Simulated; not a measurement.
The system is TiSi.

```
Ti Si
1.0
     3.79895    0.00000    0.00000
     0.00000    1.80670    2.13948
     0.00000   -1.80670    2.13948
Ti Si
1 1
Direct
  0.00000 0.04484 0.04484
  0.50000 0.55666 0.55666
```

The cell comes from a database or a generator and needn't be the stable form of this composition.

Base run:

- Program: an electronic-structure code
- Functional: r2SCAN
- Potentials or basis: built-in PAW
- Cutoff: 500 eV (not typed: the program's choice for these potentials)
- k mesh: 7 × 10 × 10
- Occupations: fermi-dirac, width 0.05 eV
- Spin: no spin polarisation

Its results: band gap on the k mesh none (metal or under the smearing width); pressure -2.0 GPa; largest force 0.047 eV/Å.

Q: After a change of settings the same cell gave: band gap on the k mesh none (metal or under the smearing width); pressure 2.0 GPa; largest force 0.048 eV/Å. Which change was it?
A. functional from r2SCAN to revPBE; cutoff from 500 eV (not typed: the program's choice for these potentials) to 420 eV (not typed: the program's choice for these potentials)
B. functional from r2SCAN to PBEsol; cutoff from 500 eV (not typed: the program's choice for these potentials) to 420 eV (not typed: the program's choice for these potentials)
C. functional from r2SCAN to LDA; cutoff from 500 eV (not typed: the program's choice for these potentials) to 420 eV (not typed: the program's choice for these potentials)
D. functional from r2SCAN to BLYP; cutoff from 500 eV (not typed: the program's choice for these potentials) to 420 eV (not typed: the program's choice for these potentials)

A: A.

Caveats: the PAW data sets come from PBE, with cores solved anew for the run's functional, which leaves a small shift of forces and pressure.

Runs at the PBE level aren't shown here.

Timing: 6 timed runs behind this (inputs of 2 atoms) took 4.9 to 15 s of wall time each (median 5.1 s), on 2 threads of Arm Neoverse V1. Among them: revPBE band structure, 4.9 s; PBEsol band structure, 5 s; LDA band structure, 5.1 s; BLYP band structure, 5.3 s; r2SCAN band structure, 15 s. Launch command: `dft run input.yaml --threads 2 --pin off --max-ram 5632MiB --backend cpu --events-out ev --progress --plain --runs-dir out`. The times give a sense of scale, and aren't a controlled comparison. The hosts were shared, and the program was a development build.
